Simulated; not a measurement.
P2W:

```
W P
1.0
     4.25000   -1.58400    0.00000
     4.25000    1.58400    0.00000
    -3.66134    0.00000    6.50659
W P
2 4
Cartesian
  -1.2420 0.0000 4.5969
  6.0807 0.0000 1.9097
  1.2017 0.0000 3.9248
  3.6370 0.0000 2.5818
  3.7539 0.0000 6.3498
  1.0848 0.0000 0.1568
```

* Program: an electronic-structure code
* Task: single point
* Functional: PBE
* Potentials or basis: built-in PAW
* Cutoff: 420 eV (not typed: the program's choice for these potentials)
* k mesh: 9 × 9 × 4
* Occupations: fermi-dirac, width 0.05 eV
* Spin: no spin polarisation

On this cell: pressure 3.4 GPa; largest force 0.165 eV/Å; band gap on the k mesh none (metal or under the smearing width).

The same run follows on a disturbed copy (atoms moved at random, drawn with an rms of 0.05 Å):

```xyz
6
Lattice="4.2500 -1.5840 0.0000 4.2500 1.5840 0.0000 -3.6613 0.0000 6.5066" Properties=species:S:1:pos:R:3 pbc="T T T"
W    -1.2826   -0.0031    4.6221
W     6.0631    0.0194    1.9002
P     1.1558   -0.0674    3.9519
P     3.6223   -0.0056    2.6184
P     3.7912   -0.0277    6.3242
P     1.1299    0.0076    0.1443
```

Question: What changes?

Answer: The energy (extrapolated to zero smearing) moves by +15.0 meV/atom; pressure 3.8 GPa; largest force 1.182 eV/Å; band gap on the k mesh none (metal or under the smearing width).

Forces on the atoms (eV/Å):
```
W    0.574 -0.454 -0.928
W    0.243 -0.453  0.480
P    0.055  0.543 -0.385
P   -0.034  0.141 -0.190
P   -0.145  0.255  0.515
P   -0.693 -0.033  0.509
```

Stress tensor (GPa, compression positive):
```
 2.85  0.24 -0.45
 0.24  3.29 -0.23
-0.45 -0.23  5.18
```

Run times: of two timed runs behind this (PBE single point; inputs of 6 atoms), the shorter needed 4.8 s of wall time and the longer 14 s, on 2 threads of AMD EPYC 7B13 (Zen 3). Launch command: `dft run input.yaml --threads 2 --pin off --max-ram 5120MiB --backend cpu --events-out ev --progress --plain --runs-dir out`. The hosts were shared, so the times are rough. The program was a development build.
